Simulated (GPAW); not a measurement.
# CrAs2 (C2/m) in GPAW: band structure with LDA

Aim: the band structure of CrAs2 with LDA.

All numbers are computed with GPAW 26.7.0; they aren't measurements. Logs are shortened: lines on timing, memory, paths and dates and some standing lists are left out, and cuts for length are marked. The log counts tension as positive stress, the text compression.

### 1 The structure

It takes space group C2/m (No. 12, monoclinic). Conventional cell: a = 8.846 Å, b = 3.200 Å, c = 7.406 Å, α = 90.00°, β = 120.08°, γ = 90.00°. Around As (site symmetry m) lie 3 As at 2.42 to 2.64 Å and 3 Cr at 2.45 to 2.50 Å. Around As (site symmetry m) lie 5 Cr at 2.52 to 2.65 Å and 3 As at 2.79 to 2.86 Å. Cr (site symmetry m) is surrounded by 8 As at 2.45 to 2.65 Å.

The cell comes from a database or a generator and needn't be the stable form of this composition.

### 2 Band structure, LDA, collinear spin, ferromagnetic start

The input, run.py:

```python
from ase import Atoms
from ase.dft.bandgap import bandgap
from ase.io import write
from ase.units import GPa
from gpaw import GPAW, PW

atoms = Atoms(['As', 'As', 'As', 'As', 'Cr', 'Cr'],
              cell=[[4.423157484, -1.5998334345, 0.0],
                    [4.423157484, 1.5998334345, 0.0],
                    [-3.7122536332, 0.0, 6.4079709839]],
              scaled_positions=[[0.14904296, 0.14904296, 0.03560684],
                                [0.85095704, 0.85095704, 0.96439316],
                                [0.59577277, 0.59577277, 0.3967979],
                                [0.40422723, 0.40422723, 0.6032021],
                                [0.84562609, 0.84562609, 0.29843162],
                                [0.15437391, 0.15437391, 0.70156838]],
              pbc=True)
atoms.set_initial_magnetic_moments([0.0, 0.0, 0.0, 0.0, 3.0, 3.0])

calc = GPAW(mode=PW(600),
            xc='LDA',
            kpts={'size': (6, 6, 3), 'gamma': True},
            occupations={'name': 'fermi-dirac', 'width': 0.05},
            nbands=33,
            convergence={'density': 1e-05, 'energy': 1e-05},
            maxiter=150,
            txt='gpaw.txt')
atoms.calc = calc
energy = atoms.get_potential_energy()
forces = atoms.get_forces()
stress = atoms.get_stress()
calc.write('gs.gpw')
write('result.traj', atoms)
print(f'Energy: {energy:.6f} eV')
print('Forces (eV/A):')
print(forces.round(4))
print('Stress (GPa):', (stress / GPa).round(3))
print('Moments:', calc.get_magnetic_moments().round(3))
print('Fermi level:', round(calc.get_fermi_level(), 4), 'eV')
print(f'Gap: {bandgap(calc)[0]:.4f} eV, direct: {bandgap(calc, direct=True)[0]:.4f} eV')

path = atoms.cell.bandpath('XGY,LGZ,NGM,RG', npoints=60, eps=1e-4)
bs_calc = calc.fixed_density(kpts=path, symmetry='off', nbands=52,
                             convergence={'bands': 'CBM+6.0', 'eigenstates': 1e-6}, txt='bands.txt')
bs = bs_calc.band_structure()
bs.write('bs.json')
print(f'Gap on the path: {bandgap(bs_calc)[0]:.4f} eV')
```

Potentials or basis: the program's PAW data sets (release 1.2.1) made for this functional, pw.

Command:

```console
$ OMP_NUM_THREADS=1 python run.py
```

gpaw.txt:

```text
__  _  _
 | _ |_)|_||  |
 |__||  | ||/\| - 26.7.0

Input parameters:
  mode=PW(ecut=600.0),
  convergence={'density': 1e-05, 'energy': 1e-05},
  kpts=MonkhorstPack(size=(6, 6, 3), gamma=True),
  maxiter=150,
  nbands=33,
  occupations=Occupations(name='fermi-dirac', width=0.05),
  xc=XC(name='LDA')

Diagonalizing LCAO Hamiltonian
Converting LCAO to pw mode

                    As

       Cr
             As

                    As
                          Cr

             As

Atoms  # Å, Bohr magnetons
|   | symbol |         x |         y |        z |    initial magnetic moments |
|---|--------|-----------|-----------|----------|-----------------------------|
| 0 |     As |  1.186299 |  0.000000 | 0.228168 | ( 0.0000,  0.0000,  0.0000) |
| 1 |     As |  3.947762 | -0.000000 | 6.179803 | ( 0.0000,  0.0000,  0.0000) |
| 2 |     As |  3.797379 | -0.000000 | 2.542669 | ( 0.0000,  0.0000,  0.0000) |
| 3 |     As |  1.336682 |  0.000000 | 3.865302 | ( 0.0000,  0.0000,  0.0000) |
| 4 |     Cr |  6.372821 | -0.000000 | 1.912341 | ( 0.0000,  0.0000,  3.0000) |
| 5 |     Cr | -1.238760 | -0.000000 | 4.495630 | ( 0.0000,  0.0000,  3.0000) |

Unit cell  # Å
| periodic |         x |         y |        z |  lengths |     angles |
|----------|-----------|-----------|----------|----------|------------|
|      yes |  4.423157 | -1.599833 | 0.000000 | 4.703593 | 118.124537 |
|      yes |  4.423157 |  1.599833 | 0.000000 | 4.703593 | 118.124537 |
|      yes | -3.712254 |  0.000000 | 6.407971 | 7.405601 |  39.769596 |

Number of symmetries: 4
Symmetry operations  # r_c * U_cc + t_c -> r_c
|   | kind |            matrix            |
|---|------|------------------------------|
| 0 |  E   |  1, 0, 0,  0, 1, 0,  0, 0, 1 |
| 1 |  σ   |  0, 1, 0,  1, 0, 0,  0, 0, 1 |
| 2 |  C2  |  0,-1, 0, -1, 0, 0,  0, 0,-1 |
| 3 |  i   | -1, 0, 0,  0,-1, 0,  0, 0,-1 |

BZ-sampling:
  Number of BZ points: 108
  Number of IBZ points: 34

  Monkhorst-Pack size: [6, 6, 3]
  Monkhorst-Pack shift: [0.08333333333333333, 0.08333333333333333, 0.0]

K-points  # in reciprocal-cell coordinates
|     |                                coordinates |     weight |
|-----|--------------------------------------------|------------|
|   0 | (  0.00000000,   0.00000000,   0.00000000) | 0.00925926 |
|   1 | (  0.00000000,   0.00000000,   0.33333333) | 0.01851852 |
|   2 | (  0.16666667,  -0.16666667,   0.00000000) | 0.01851852 |
|   3 | (  0.16666667,  -0.16666667,   0.33333333) | 0.03703704 |
|   4 | (  0.16666667,   0.00000000,  -0.33333333) | 0.03703704 |
|   5 | (  0.16666667,   0.00000000,   0.00000000) | 0.03703704 |
|   6 | (  0.16666667,   0.00000000,   0.33333333) | 0.03703704 |
|   7 | (  0.16666667,   0.16666667,  -0.33333333) | 0.01851852 |
|   8 | (  0.16666667,   0.16666667,   0.00000000) | 0.01851852 |
|   9 | (  0.16666667,   0.16666667,   0.33333333) | 0.01851852 |
| ... |                                            |            |
|  33 | (  0.50000000,   0.50000000,   0.33333333) | 0.01851852 |

Plane wave coefficients: 3047
Cutoff: 600.0 eV

Spin-components: 2 (collinear spins)
Bands:           33
Projectors:      32
Spin-degeneracy: 1
Datatype:        complex128

Parallelization:
  kpt:    1
  domain: 1
  band:   1

Density:
  Valence electrons: 32.0
  Components: 2
  Grid points: [27 27 42]
  Charge: 0.0  # |e|

Potential:
  Grid points: [27 27 42]

species:
  As:
    name:    Arsenic
    Z:       33.0
    valence: 5
    core:    28
    charge:  0.0  # [|e|]
    compensation charges:
      type: gauss
      rc: 0.33  # [Å]
      lmax: 2
    cutoffs:
      filter: 1.87  # [Å]
      core: 2.96  # [Å]
    projectors
    | kind |    occ | energy [eV] | rcut [Å] |
    |------|--------|-------------|----------|
    |   4s |  2.000 |     -14.691 |    1.058 |
    |   4p |  3.000 |      -5.342 |    1.058 |
    |    s |        |      12.520 |    1.058 |
    |    p |        |      21.869 |    1.058 |
    |    d |        |       0.000 |    1.058 |

    Using partial waves for As as LCAO basis

  Cr:
    name:    Chromium
    Z:       24.0
    valence: 6
    core:    18
    charge:  0.0  # [|e|]
    compensation charges:
      type: gauss
      rc: 0.35  # [Å]
      lmax: 2
    cutoffs:
      filter: 2.14  # [Å]
      core: 3.04  # [Å]
    projectors
    | kind |    occ | energy [eV] | rcut [Å] |
    |------|--------|-------------|----------|
    |   4s |  1.000 |      -4.191 |    1.164 |
    |   4p |  0.000 |      -1.079 |    1.217 |
    |   3d |  5.000 |      -3.128 |    1.111 |
    |    s |        |      23.021 |    1.164 |
    |    p |        |      26.132 |    1.217 |
    |    d |        |      24.083 |    1.111 |

    Using partial waves for Cr as LCAO basis

Reference energy: -302732.998019  # eV

eigensolver:
  PPCG
  Converge bands: occupied
  niter=2

density mixing:
  MSR1-Mixer
  Pratt-step length: 0.05
  Maximum mixing coefficient: 0.75
  Old densities: 10
  SVD Regularization: 0.005
  Good broyden scale: 1.0
  Trust region scale: 1.0
  Backstep threshold: 4.0
  History deletion threshold: 6.0
  Fourier metric: weight=20.0, sigma=0.015

occupation numbers:
  Fermi-Dirac:
    width: 0.0500  # eV

poisson solver:
  ecut: 4800.0  # eV

xc functional:
  name: None

convergence criteria:
- Maximum integral of absolute [dens]ity change: 1e-05 electrons / valence electron
- Maximum [total energy] change in last 3 cyles: 1e-05 eV / valence electron
- Maximum integral of absolute [eigenst]ate change: 4e-08 eV^2 / valence electron
maximum number of iterations: 150

SCF iterations
|iter     | |      energy | eigst |  dens |  magmom |
|---------|-|-------------|-------|-------|---------|
|iter:   1| |  -46.934618 | -0.01 |       |  +5.9763|
|iter:   2| |  -44.285259 | -1.41 | -0.51 |  +5.8058|
|iter:   3| |  -43.421845 | -1.58 | -0.64 |  +5.2983|
|iter:   4| |  -43.451797 | -2.50 | -0.80 |  +4.5662|
|iter:   5| |  -43.553098 | -2.43 | -0.92 |  +3.4125|
|iter:   6| |  -43.664757 | -2.77 | -1.18 |  +2.1751|
|iter:   7| |  -43.752054 | -2.60 | -1.59 |  +1.1670|
|iter:   8| |  -43.828079 | -2.15 | -1.56 |  +0.2407|
|iter:   9| |  -43.840383 | -2.09 | -1.47 |  -0.9004|
|iter:  10| |  -43.850920 | -2.66 | -1.43 |  +0.3471|
|iter:  11| |  -43.861405 | -3.32 | -1.87 |  +0.1403|
|iter:  12| |  -43.862831 | -3.85 | -2.24 |  +0.0323|
|iter:  13| |  -43.862870 | -4.44 | -2.88 |  -0.0355|
|iter:  14| |  -43.862952c| -5.54 | -3.00 |  -0.0164|
|iter:  15| |  -43.862982c| -6.12 | -3.36 |  -0.0022|
|iter:  16| |  -43.862981c| -7.15 | -3.95 |  +0.0012|
|iter:  17| |  -43.862977c| -7.28 | -4.14 |  -0.0007|
|iter:  18| |  -43.862978c| -8.06c| -4.60 |  -0.0000|
|iter:  19| |  -43.862978c| -8.56c| -5.37c|  +0.0000|

Converged in 19 steps
Energy contributions relative to reference atoms: (reference = -302732.998019)

Energy contributions:
  Kinetic:          22.952801
  Coulomb:         -27.096617
  Zero:              0.189556
  External:          0.000000
  Xc:              -39.897444
  Entropy:          -0.022546
  Spinorbit:         0.000000
  ----------------------------
  Free energy:     -43.874251
  Extrapolated:    -43.862978

dipole moment: (0.000032, -0.000000, 0.000040)  # |e|*Ang

Total magnetic moment: (0.000000, 0.000000, 0.000014)

Local magnetic moments
|        x |        y |        z |
|----------|----------|----------|
| 0.000000 | 0.000000 | 0.000001 |  # As   0
| 0.000000 | 0.000000 | 0.000001 |  # As   1
| 0.000000 | 0.000000 | 0.000001 |  # As   2
| 0.000000 | 0.000000 | 0.000001 |  # As   3
| 0.000000 | 0.000000 | 0.000002 |  # Cr   4
| 0.000000 | 0.000000 | 0.000002 |  # Cr   5

Fermi level: 9.921
Eigenvalues  # (at kpt = [0.000, 0.000, 0.000])
| band index |      eig [eV] | occ [0-1] |      eig [eV] | occ [0-1] |
|------------|---------------|-----------|---------------|-----------|
|          0 |        -5.479 |     1.000 |        -5.479 |     1.000 |
|        ... |               |           |               |           |
|          8 |         7.608 |     1.000 |         7.608 |     1.000 |
|          9 |         7.659 |     1.000 |         7.659 |     1.000 |
|         10 |         7.750 |     1.000 |         7.750 |     1.000 |
|         11 |         7.917 |     1.000 |         7.917 |     1.000 |
|         12 |         8.376 |     1.000 |         8.376 |     1.000 |
|         13 |         8.568 |     1.000 |         8.568 |     1.000 |
[... 8 lines left out ...]
|         22 |        13.115 |     0.000 |        13.115 |     0.000 |
|         23 |        13.189 |     0.000 |        13.189 |     0.000 |
|        ... |               |           |               |           |
|         32 |        19.148 |     0.000 |        19.173 |     0.000 |

No gap
No difference between direct/indirect transitions

Forces  # eV/Ang
|        x |       y |        z |
|----------|---------|----------|
|  0.20158 | 0.00000 |  0.07292 |  # As   0
| -0.20158 | 0.00000 | -0.07292 |  # As   1
|  0.02820 | 0.00000 | -0.04011 |  # As   2
| -0.02820 | 0.00000 |  0.04011 |  # As   3
|  0.05699 | 0.00000 |  0.08205 |  # Cr   4
| -0.05699 | 0.00000 | -0.08205 |  # Cr   5

Stress tensor  # eV/Ang^3
|         x |        y |         z |
|-----------|----------|-----------|
|  0.035328 | 0.000000 | -0.002794 |
|  0.000000 | 0.040899 |  0.000000 |
| -0.002794 | 0.000000 |  0.043887 |

# Writing to gs.gpw (mode='')
```

Run time: 12 min. Hardware: 1 thread of Arm Neoverse V1, shared host; peak memory 0.74 GiB.

What came out:

| Item | Value |
| --- | --- |
| Free energy | -43.8743 eV |
| Pressure | -6.4 GPa |
| Largest force | 0.214 eV/Å |
| Band gap along the path | none (metal or under the smearing width) |
| Net moment | 0.00 μB per cell |

Forces in eV/Å, atoms in the order of the input:
```
As   0.202  0.000  0.073
As  -0.202  0.000 -0.073
As   0.028  0.000 -0.040
As  -0.028  0.000  0.040
Cr   0.057  0.000  0.082
Cr  -0.057  0.000 -0.082
```

Stress tensor (GPa, compression positive):
```
-5.66  0.00  0.45
 0.00 -6.55  0.00
 0.45  0.00 -7.03
```

Levels at the corners of the path, in eV from the Fermi level:
Spin up:
```
point  band 14  band 15  band 16  band 17  band 18  band 19
    X    -1.00    -0.71    -0.42     0.75     0.82     0.97
    Γ    -1.35    -1.12    -0.36     0.34     1.38     1.68
    Y    -1.23    -0.82    -0.78     0.78     1.00     1.08
    L    -0.84    -0.64    -0.64    -0.33     0.90     1.81
    Γ    -1.35    -1.12    -0.36     0.34     1.38     1.68
    Z    -1.71    -1.40     0.18     0.50     0.61     1.09
    N    -1.97    -1.11    -0.46     0.24     0.51     0.60
    Γ    -1.35    -1.12    -0.36     0.34     1.38     1.68
    M    -1.97    -1.11    -0.46     0.24     0.51     0.60
    R    -1.71    -1.40     0.18     0.50     0.61     1.09
    Γ    -1.35    -1.12    -0.36     0.34     1.38     1.68
```
Spin down:
```csv
point,band 12,band 13,band 14,band 15,band 16,band 17,band 18,band 19,band 20,band 21
X,-1.56,-1.25,-1.00,-0.71,-0.42,0.75,0.82,0.97,1.49,2.07
Γ,-2.00,-1.55,-1.35,-1.12,-0.36,0.34,1.38,1.68,2.14,2.15
Y,-1.88,-1.68,-1.23,-0.82,-0.78,0.78,1.00,1.08,1.49,1.97
L,-1.24,-1.22,-0.84,-0.64,-0.64,-0.33,0.90,1.81,2.06,2.08
Γ,-2.00,-1.55,-1.35,-1.12,-0.36,0.34,1.38,1.68,2.14,2.15
Z,-2.41,-2.24,-1.71,-1.40,0.18,0.50,0.61,1.09,1.24,1.43
N,-2.42,-2.26,-1.97,-1.11,-0.46,0.24,0.51,0.60,1.29,1.83
Γ,-2.00,-1.55,-1.35,-1.12,-0.36,0.34,1.38,1.68,2.14,2.15
M,-2.42,-2.26,-1.97,-1.11,-0.46,0.24,0.51,0.60,1.29,1.83
R,-2.41,-2.24,-1.71,-1.40,0.18,0.50,0.61,1.09,1.24,1.43
Γ,-2.00,-1.55,-1.35,-1.12,-0.36,0.34,1.38,1.68,2.14,2.15
```

Caveat: the starting moments collapsed, and a magnetic state may lie lower; the program warned that so skewed a cell can give wrong results.
